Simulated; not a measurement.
TiH$_{2}$: hydrostatic pressure series

Level of theory: DFT PBE, scalar-relativistic, plane waves, PAW. Settings: 420 eV cutoff, 16×16×16 k-mesh, Gaussian smearing of 0.10 eV, no spin polarisation.

Reference structure (relaxed):

```
CELL_PARAMETERS angstrom
0.00000 2.21134 2.21134
2.21134 0.00000 2.21134
2.21134 2.21134 0.00000
ATOMIC_POSITIONS crystal
Ti 0.00000 0.00000 0.00000
H 0.25000 0.25000 0.25000
H 0.75000 0.75000 0.75000
```

Cell and atoms are relaxed at each pressure within the symmetry of the start, at zero temperature, so transitions that lower the symmetry aren't seen. The k-mesh given is that at zero pressure and may differ at others. a, b and c are the lengths of the cell vectors above.

| P (GPa) | V (Å³/atom) | V/V0 | a (Å) | b (Å) | c (Å) |
| --- | --- | --- | --- | --- | --- |
| -1 | 7.26 | 1.007 | 3.135 | 3.135 | 3.135 |
| 0 | 7.21 | 1.000 | 3.127 | 3.127 | 3.127 |
| 1 | 7.16 | 0.993 | 3.120 | 3.120 | 3.120 |
| 4 | 7.02 | 0.973 | 3.099 | 3.099 | 3.099 |
| 12 | 6.70 | 0.929 | 3.051 | 3.051 | 3.051 |
| 25 | 6.29 | 0.873 | 2.989 | 2.989 | 2.989 |
| 50 | 5.74 | 0.797 | 2.899 | 2.899 | 2.899 |
| 90 | 5.17 | 0.717 | 2.799 | 2.799 | 2.799 |

Q: What bulk modulus and pressure derivative fit these points?

A: A third-order Birch–Murnaghan fit gives B0 = 141 GPa and B0' = 3.9.

Run times: 8 of the runs behind this (inputs of 3 atoms) took 6.6 to 13 s of wall time each (median 11 s), on one thread (processor not recorded). For example: PBE cell relaxation, 12 s. The program was a development build.
